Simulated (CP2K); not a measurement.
MoW under changes of volume

One of the cells (15.831 Å³/atom); the others are scaled copies at fixed shape and fractional positions:

```xyz
2
Lattice="2.7361 0.0000 0.0000 -0.9130 2.5793 0.0000 0.0000 0.0000 4.4866" Properties=species:S:1:pos:R:3 pbc="T T T"
W     0.9116    1.2896    2.2433
Mo    0.0000    0.0000    0.0000
```

The cell comes from a database or a generator and needn't be the stable form of this composition.

- Program: CP2K 2026.2
- Functional: PBE
- Potentials or basis: POTENTIAL_UZH W GTH-PBE-q14, Mo GTH-PBE-q14; TZVP-MOLOPT-PBE-GTH basis
- Density cutoff: 6123 eV
- k mesh: 10 × 10 × 6
- Occupations: fermi-dirac, width 0.05 eV
- Spin: no spin polarisation

| volume (Å³/atom) | energy over the lowest point (meV/atom) | pressure (GPa) |
| --- | --- | --- |
| 14.881 | ? | ? |
| 15.198 | 35.07 | 15.6 |
| 15.515 | 11.12 | 8.8 |
| 15.831 | 0.00 | 2.6 |
| 16.148 | 0.48 | -2.9 |
| 16.465 | 11.41 | -7.9 |

**Question.** What does the run at 14.881 Å³/atom give?

**Answer.** Energy over the lowest point 73.15 meV/atom; pressure 23.1 GPa.

Worked out: A Birch-Murnaghan fit of order 3 (a polynomial in V^(-2/3)) to the other rows has its minimum at 15.98 Å³/atom with B0 = V·E''(V) = 282 GPa and B' = 4.1 at fixed shape and positions, which overstates the stiffness. It gives 73.27 meV/atom at 14.881 Å³/atom, against the run's 73.15, and -dE/dV = 23.2 GPa, against 23.1.

Energies are extrapolated to zero smearing.

Caveats: the basis of atomic orbitals isn't converged, which shifts pressures, moduli and gaps.

Time and hardware: 6 timed runs behind this (PBE single point; inputs of 2 atoms) needed 2.1 to 2.9 min of wall time each (median 2.5 min), on one thread of Arm Neoverse V2. Launch command: `OMP_NUM_THREADS=1 cp2k.psmp -i mow_eos.inp -o mow_eos.out`. The hosts were shared, so the times are rough.
